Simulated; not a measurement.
# SiO2 (Cristobalite) (P4_12_12): band structure with RPBE

Aim: the band structure of SiO2 (Cristobalite) with RPBE.

Everything below comes from runs of the program. Logs are shortened: lines on timing, memory, paths and dates and some standing lists are left out, and cuts for length are marked.

### Step 1. The structure

It takes space group P4_12_12 (No. 92, tetragonal). Conventional cell: a = 4.982 Å, b = 4.982 Å, c = 6.963 Å, α = 90.00°, β = 90.00°, γ = 90.00°. Si (site symmetry 2) is surrounded by 4 O at 1.60 to 1.61 Å. Around O (site symmetry 1) lie 2 Si at 1.60 to 1.61 Å.

### Step 2. Band structure, RPBE

input.yaml

```yaml
crystal:
  lattice:
    - [4.982, 0.0, 0.0]
    - [0.0, 4.982, 0.0]
    - [0.0, 0.0, 6.963]
  atoms:
    - { symbol: Si, position: [0.79897, 0.20103, 0.75] }
    - { symbol: Si, position: [0.70103, 0.70103, 0.5] }
    - { symbol: Si, position: [0.20103, 0.79897, 0.25] }
    - { symbol: Si, position: [0.29897, 0.29897, 0.0] }
    - { symbol: O, position: [0.10347, 0.23989, 0.82187] }
    - { symbol: O, position: [0.26011, 0.60347, 0.07187] }
    - { symbol: O, position: [0.89653, 0.76011, 0.32187] }
    - { symbol: O, position: [0.73989, 0.39653, 0.57187] }
    - { symbol: O, position: [0.60347, 0.26011, 0.92813] }
    - { symbol: O, position: [0.76011, 0.89653, 0.67813] }
    - { symbol: O, position: [0.39653, 0.73989, 0.42813] }
    - { symbol: O, position: [0.23989, 0.10347, 0.17813] }
hamiltonian:
  xc: rpbe
  pseudopotentials: { kind: paw }
kpoints:
  mp_grid: { grid: [6, 6, 4] }
  band_path:
    path:
      - [[0.0, 0.0, 0.0], [0.0, 0.5, 0.0], [0.5, 0.5, 0.0], [0.0, 0.0, 0.0], [0.0, 0.0, 0.5], [0.0, 0.5, 0.5], [0.5, 0.5, 0.5], [0.0, 0.0, 0.5]]
      - [[0.0, 0.5, 0.0], [0.0, 0.5, 0.5]]
      - [[0.5, 0.5, 0.0], [0.5, 0.5, 0.5]]
    npoints: 10
scf:
  occupations: { method: fermi_dirac, width: 0.05 }
  n_extra_bands: 30
output:
  forces: true
  stress: true
  eigenvalues: true
  fatbands: false
```

Potentials or basis: built-in PAW.

The run is started by

```sh
> dft run input.yaml --threads 4 --pin off --max-ram 11264MiB --backend cpu --events-out ev --progress --plain --runs-dir out
```

What it wrote:

```text
Warning: RAYON_NUM_THREADS=4 ignored (pool sized by the plan → 4); use --threads N
scf.n_extra_bands = 30 over 32 filled bands (N_el = 64.0): the run solves 62 bands
Engine: dft, aarch64-unknown-linux-gnu
Pseudopotentials: kind: paw
Pseudopotential: Si, paw, valence charge 4, recommended cutoff 420 eV (normal), Si.paw
Pseudopotential: O, paw, valence charge 6, recommended cutoff 420 eV (normal), O.paw
Functional definition: RPBE
  parameter kappa = 0.804
  parameter beta = 0.06672455060314922
  exchange = rpbe_x(kappa = kappa, mu = beta*pi^2/3)
  correlation = pbe_c(beta = beta)
Crystal: 12 atoms, lattice volume = 172.824 Å³
Basis set: ecut = 420 eV, 3387 PW (Γ), exchange–correlation on 72×72×96 points (8 copies of the dense FFT grid, shifted against one another)
Bands: 62, of which v1, the nominal top of the filled ones, is band 32 counted from 1 (31 counted from 0)
Symmetry: 8 space group operations
Space group: P41212 (ITA 92), of the structure as read, at distance tolerance 5.6e-5 Å
k-points: 30 of 144 (time reversal used)
Non-local potential: Si, projectors of the file, l = 0: 2, l = 1: 2, l = 2: 2
Non-local potential: O, projectors of the file, l = 0: 2, l = 1: 2, l = 2: 1
PAW form: soft (Blöchl's): semilocal exchange-correlation on the pseudo side does not see the compensation charge
PAW frozen core: Si, regenerated for the run's functional, and the local potential with it (the file was generated under x = pbe(κ = 0.804, μ = 0.2195149727645171), c = pbe(β = 0.06672455060314922))
PAW frozen core: O, regenerated for the run's functional, and the local potential with it (the file was generated under x = pbe(κ = 0.804, μ = 0.2195149727645171), c = pbe(β = 0.06672455060314922))
PAW one-centre angular grid: Si, 110 points (default); XC on 64 Gauss nodes
PAW one-centre angular grid: O, 110 points (default); XC on 64 Gauss nodes
Initial density: superposition of atomic densities (neutral atoms: chi_scale 0, normalization atom), corrected by the library's trained network
Initial wavefunctions: pseudopotential atomic-orbital guess
Functional: x = rpbe, c = pbe(β = 0.06672455060314922)
SCF iter   1: F=—  HF=-7122.668325 eV  |F-HF|=—  |Δ(HF+E_count)|=         —  Δρ=3.12e-3  dr2=1.43e-2  ethr=1.77e-3  ⟨swp⟩=6.1  Hψ=9421  notcnv=0  defer=423
preconditioner: auto → Resta (q_TF=auto, 2.312 Å⁻¹)  ε∞=2.3  [insulator: Δε(μ)=6.001 eV  Ē_g=19.960 eV  σ=0.050 eV  W_gap=1.00  n_scr=36 (ndim 8)  ℏωp=22.6 eV  f_vac=0.232  D(μ)=0.00/eV (n_scr^D=0)  ε∞_Penn≈2.3]
SCF iter   2: F=—  HF=-7122.670116 eV  |F-HF|=—  |Δ(HF+E_count)|=   1.79e-3  Δρ=1.63e-3  dr2=1.90e-3  ethr=2.24e-5  ⟨swp⟩=2.1  Hψ=3018  notcnv=0  defer=671
SCF iter   3: F=—  HF=-7122.671104 eV  |F-HF|=—  |Δ(HF+E_count)|=   9.88e-4  Δρ=5.48e-4  dr2=4.20e-4  ethr=2.97e-6  ⟨swp⟩=2.0  Hψ=1742  notcnv=0  defer=671
SCF iter   4: F=—  HF=-7122.671222 eV  |F-HF|=—  |Δ(HF+E_count)|=   1.17e-4  Δρ=7.12e-5  dr2=7.55e-6  ethr=6.57e-7  ⟨swp⟩=2.2  Hψ=1897  notcnv=0  defer=671
SCF iter   5: F=—  HF=-7122.671911 eV  |F-HF|=—  |Δ(HF+E_count)|=   6.89e-4  Δρ=1.78e-5  dr2=3.92e-7  ethr=1.18e-8  ⟨swp⟩=2.0  Hψ=2096  notcnv=0  defer=671
SCF iter   6: F=-7122.671911 eV  HF=-7122.671911 eV  |F-HF|=6.71e-9  |Δ(HF+E_count)|=   1.62e-7  Δρ=3.83e-6  dr2=9.29e-9  ethr=1.56e-10  ⟨swp⟩=14.8  Hψ=12494  notcnv=0
SCF 1 converged in 6 iterations: F = -7122.671911 eV  dr2 = 9.29e-9
NSCF: frozen V_eff on 93 k-points
SCF converged after 6 iterations
Free energy (F): -7122.671911 eV
Harris-Foulkes:  -7122.671911 eV  (|F-HF|=6.71e-9)
Internal energy: -7122.671911 eV  (E = F + TS)
E sigma→0 (E₀):  -7122.671911 eV
Fermi energy:    4.510364 eV
--- Per-component energies (eV) ---
  E_band       = -349.387096
  E_kinetic    = 1619.284378
  E_local      = -4547.238656  (includes V_loc(G=0)·N_el)
  E_nonlocal   = 472.968143
  E_hartree    = 1679.798789
  E_xc         = -823.032833
  E_vxc        = -952.341072  (∫ρ·V_xc dr)
  E_paw        = -3348.379873  (= ΣΔE_a)
  E_vpaw       = -301.678330  (= ΣTr[D̂ρ^β])
  E_aug_tail   = 0.020697  (compensation charges beyond the density's cutoff)
  E_ewald      = -2175.829413
  E_core_change = -0.263143  (= ΣΔE_core)
  E_smearing   = -0.000000  (= −TS)
  E_closure    = 0.000000  (closes the sum)
  Σ components = -7122.671911   (vs F -7122.671911, Δ=0.00e0)
--- Forces (eV/Å), atoms counted from 1 ---
  atom   1  Si     0.09858489    -0.09858489    -0.00000000
  atom   2  Si    -0.09858489    -0.09858489     0.00000000
  atom   3  Si    -0.09858489     0.09858489    -0.00000000
  atom   4  Si     0.09858489     0.09858489     0.00000000
  atom   5  O      0.17257301    -0.09377278    -0.50853836
  atom   6  O      0.09377278     0.17257301    -0.50853836
  atom   7  O     -0.17257301     0.09377278    -0.50853836
  atom   8  O     -0.09377278    -0.17257301    -0.50853836
  atom   9  O      0.17257301     0.09377278     0.50853836
  atom  10  O      0.09377278    -0.17257301     0.50853836
  atom  11  O     -0.17257301    -0.09377278     0.50853836
  atom  12  O     -0.09377278     0.17257301     0.50853836
  max |Σ_I F_I| component: 5.55e-17 eV/Å
--- Stress (GPa, compression-positive) ---
        8.902783       0.000000      -0.000000
        0.000000       8.902783      -0.000000
       -0.000000      -0.000000       9.548966
  P = ⅓ Tr σ = 9.1182 GPa (91.182 kbar)
--- Band table (eV; the first three rows and the last of 30) ---
  k-point 0: bands = ["-18.0637", "-17.1668", "-17.1668", "-16.0079", "-15.9564", "-15.9527", "-15.9407", "-15.9407", "-8.0125", "-5.8999", "-5.8999", "-4.2975", "-4.1759", "-4.1759", "-3.6876", "-3.5221", "-1.4646", "-1.4402", "-1.4402", "-0.8895", "-0.8124", "-0.5384", "-0.3198", "-0.2755", "-0.2755", "0.1858", "0.1858", "0.2957", "0.8353", "1.2179", "1.2179", "1.4901", "7.4557", "10.5350", "10.5350", "10.9512", "10.9512", "11.3752", "11.6575", "12.8701", "12.8701", "12.8772", "13.0895", "13.1880", "13.5538", "14.0098", "14.0098", "14.4691", "14.4691", "14.8642", "15.2216", "15.6026", "16.2672", "16.2672", "16.3636", "17.3502", "17.6310", "18.0992", "18.6247", "18.8067", "18.8067", "19.3476"]
  k-point 1: bands = ["-18.0010", "-17.5307", "-16.7672", "-16.1121", "-15.9546", "-15.9504", "-15.9444", "-15.9411", "-7.8365", "-6.6629", "-5.1991", "-4.3897", "-4.1482", "-4.0681", "-3.7899", "-3.6254", "-1.4157", "-1.4091", "-1.3164", "-0.8356", "-0.7428", "-0.5145", "-0.4721", "-0.3576", "-0.3144", "-0.1937", "0.4228", "0.6298", "0.8806", "1.0293", "1.1863", "1.3766", "7.7982", "9.7940", "10.7344", "11.0588", "11.3910", "11.4243", "11.5014", "12.5338", "12.6241", "12.8716", "13.0401", "13.1923", "13.7204", "13.8751", "14.2197", "14.4066", "14.5458", "14.9122", "15.2080", "15.5504", "15.8789", "16.8337", "16.8392", "17.0472", "17.9260", "18.0872", "18.3713", "18.6866", "18.8416", "19.2773"]
  k-point 2: bands = ["-17.8180", "-17.8180", "-16.3904", "-16.3904", "-15.9500", "-15.9500", "-15.9453", "-15.9453", "-7.3515", "-7.3515", "-4.6811", "-4.6811", "-3.9942", "-3.9942", "-3.8557", "-3.8557", "-1.3675", "-1.3675", "-1.0175", "-1.0175", "-0.5864", "-0.5864", "-0.4264", "-0.4264", "-0.4240", "-0.4240", "0.7070", "0.7070", "0.9814", "0.9814", "1.0999", "1.0999", "8.6849", "8.6849", "11.1679", "11.1679", "11.3441", "11.3441", "12.0850", "12.0850", "12.2981", "12.2981", "13.2948", "13.2948", "13.8097", "13.8097", "14.0368", "14.0368", "15.1794", "15.1794", "15.5056", "15.5056", "15.9335", "15.9335", "17.2708", "17.2708", "18.1866", "18.1866", "18.2211", "18.2211", "19.2607", "19.2607"]
  k-point 29: bands = ["-17.1297", "-17.1297", "-17.1297", "-17.1297", "-16.0173", "-16.0173", "-16.0173", "-16.0173", "-5.9181", "-5.9181", "-5.9181", "-5.9181", "-3.5704", "-3.5704", "-3.5704", "-3.5704", "-1.4765", "-1.4765", "-1.4765", "-1.4765", "-0.7430", "-0.7430", "-0.7430", "-0.7430", "0.1451", "0.1451", "0.1451", "0.1451", "0.8588", "0.8588", "0.8588", "0.8588", "10.9736", "10.9736", "10.9736", "10.9736", "11.5690", "11.5690", "11.5690", "11.5690", "12.1307", "12.1307", "12.1307", "12.1307", "14.6299", "14.6299", "14.6299", "14.6299", "14.9021", "14.9021", "14.9021", "14.9021", "16.7029", "16.7029", "16.7029", "16.7029", "18.2041", "18.2041", "18.2041", "18.2041", "19.7752", "19.7752"]
```

Wall time 22 s (4 threads of Arm Neoverse V2, shared host); peak memory 0.82 GiB.

Results:

* Free energy: -7122.6719 eV
* Pressure: 9.1 GPa
* Largest force: 0.545 eV/Å
* Band gap on the k mesh: 5.97 eV, direct
* Band gap along the path: 5.97 eV, direct

Forces on the atoms (eV/Å):
```
Si   0.099 -0.099  0.000
Si  -0.099 -0.099  0.000
Si  -0.099  0.099  0.000
Si   0.099  0.099  0.000
O    0.173 -0.094 -0.509
O    0.094  0.173 -0.509
O   -0.173  0.094 -0.509
O   -0.094 -0.173 -0.509
O    0.173  0.094  0.509
O    0.094 -0.173  0.509
O   -0.173 -0.094  0.509
O   -0.094  0.173  0.509
```

Levels at the corners of the path, in eV from the valence-band top:
| point | band 28 | band 29 | band 30 | band 31 | band 32 | band 33 | band 34 | band 35 | band 36 | band 37 |
| --- | --- | --- | --- | --- | --- | --- | --- | --- | --- | --- |
| Γ | -1.19 | -0.65 | -0.27 | -0.27 | 0.00 | 5.97 | 9.04 | 9.04 | 9.46 | 9.46 |
| X | -1.01 | -0.64 | -0.64 | -0.47 | -0.47 | 8.00 | 8.00 | 9.52 | 9.52 | 10.01 |
| M | -1.33 | -0.59 | -0.59 | -0.55 | -0.55 | 8.97 | 8.97 | 9.08 | 9.08 | 10.12 |
| Γ | -1.19 | -0.65 | -0.27 | -0.27 | 0.00 | 5.97 | 9.04 | 9.04 | 9.46 | 9.46 |
| Z | -0.78 | -0.51 | -0.51 | -0.39 | -0.39 | 7.19 | 7.19 | 9.68 | 9.68 | 9.85 |
| R | -0.98 | -0.93 | -0.93 | -0.17 | -0.17 | 8.30 | 8.30 | 9.20 | 9.20 | 9.55 |
| A | -1.34 | -0.63 | -0.63 | -0.63 | -0.63 | 9.48 | 9.48 | 9.48 | 9.48 | 10.08 |
| Z | -0.78 | -0.51 | -0.51 | -0.39 | -0.39 | 7.19 | 7.19 | 9.68 | 9.68 | 9.85 |
| X | -1.01 | -0.64 | -0.64 | -0.47 | -0.47 | 8.00 | 8.00 | 9.52 | 9.52 | 10.01 |
| R | -0.98 | -0.93 | -0.93 | -0.17 | -0.17 | 8.30 | 8.30 | 9.20 | 9.20 | 9.55 |
| M | -1.33 | -0.59 | -0.59 | -0.55 | -0.55 | 8.97 | 8.97 | 9.08 | 9.08 | 10.12 |
| A | -1.34 | -0.63 | -0.63 | -0.63 | -0.63 | 9.48 | 9.48 | 9.48 | 9.48 | 10.08 |

Caveat: the pressure holds a Pulay correction of +0.5 GPa for the finite cutoff; the cell was measured hot, at 340 K; the PAW data sets come from PBE, with cores solved anew for the run's functional, which leaves a small shift of forces and pressure. As with any semilocal functional, this RPBE gap is likely too small.
